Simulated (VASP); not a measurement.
Crystal: ThP.

```
Th P
1.0
     0.00000    2.91200    2.91200
     2.91200    0.00000    2.91200
     2.91200    2.91200    0.00000
Th P
1 1
Direct
  0.50000 0.50000 0.50000
  0.00000 0.00000 0.00000
```

```yaml
Program: VASP 6.6.1
Task: relaxation of cell and atoms
Functional: rSCAN
Potentials_or_basis: VASP PAW PBE potentials, release 64 (Th, P)
Cutoff: 600 eV
k_mesh: 8 × 8 × 8
Occupations: gaussian, width 0.05 eV
Spin: no spin polarisation
```

At the start: pressure 2.5 GPa; volume 24.69 Å³/atom.

Q: Where does the relaxation end?

A: Over 3 steps the energy falls by 3.9 meV/atom and the volume is 25.21 Å³/atom (+2.1 %); space group Fm-3m (No. 225, to 0.05 Å).

Step by step:
```csv
step,energy change (eV),largest force (eV/Å),pressure (GPa),volume (Å³)
1,0.0000,0.0000,2.51,49.39
2,0.0139,0.0000,-3.78,52.21
3,-0.0079,0.0000,-0.02,50.42
```

Final structure:
```xyz
2
Lattice="0.0000 2.9322 2.9322 2.9322 0.0000 2.9322 2.9322 2.9322 0.0000" Properties=species:S:1:pos:R:3 pbc="T T T"
Th    2.9322    2.9322    2.9322
P     0.0000    0.0000    0.0000
```

Caveat: the PAW data sets were made with another functional, which shifts forces and pressure a little.

Time and hardware: the rSCAN cell relaxation behind this (2 atoms in its input) took 2.7 min on one MPI rank of Intel Xeon 6975P-C (Granite Rapids). The command was `mpirun -np 1 vasp_std > vasp.out`. The host was shared, so the time is rough.
